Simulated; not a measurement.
Level of theory: DFT PBE, scalar-relativistic, plane waves, PAW. All cells share a 420 eV cutoff and Γ-centred k meshes spaced at most about 0.3 Å⁻¹ (2π included). No spin polarisation.

These are static total energies at zero pressure.

Two forms of HgO were relaxed alike.

A.

```
Hg O
1.0
     3.80829    0.00000    0.00000
    -1.90414    3.29807    0.00000
     0.00000    0.00000    9.01543
Hg O
3 3
Cartesian
  0.3952 0.6845 4.5077
  -1.5089 2.6135 1.5026
  3.0178 0.0000 7.5129
  1.1148 1.9309 0.0000
  -0.7894 1.3672 6.0103
  1.5787 0.0000 3.0051
```

B.

```
Hg O
1.0
     3.36930   -1.87701    0.00000
     3.36930    1.87701    0.00000
    -3.01919    0.00000    5.94966
Hg O
2 2
Direct
  0.00000 0.00000 0.50000
  0.00000 0.00000 0.00000
  0.69135 0.30865 0.25000
  0.30865 0.69135 0.75000
```

**Question.** Which form is favoured at zero pressure, and by what margin per atom?

**Answer.** They are level within the accuracy (under 1 meV/atom apart). A has space group P3_121 (No. 152), 18.9 Å³/atom and a gap of 1.62 eV on its mesh; B has space group C2/c (No. 15), 18.8 Å³/atom and a gap of 1.45 eV. In A, Hg has 2 O at 2.03 Å; O has 2 Hg at 2.03 Å. In B, Hg is surrounded by 2 O at 2.03 Å; O is surrounded by 2 Hg at 2.03 Å. Origin: A, reached from a Materials Project cell, among other starts; B, invented, then shaken at random and relaxed again. The lowest form computed isn't among them: it has space group Pnma (No. 62), 18.7 Å³/atom, is reached from a Materials Project cell and lies under 1 meV/atom below the best shown.

No dispersion correction is applied, so the spacing and binding between layers, chains or molecules are poorly described (P3_121, C2/c), and this can change margins and order among such cells. Spin–orbit coupling, which can matter for Hg, is left out. Kohn–Sham gaps at this level usually fall short of measured ones. The missing spin–orbit coupling can work the other way here. Cells relaxed within their symmetry can be saddle points. Some types were kept out of the candidates beforehand, so the set may lack a known form.
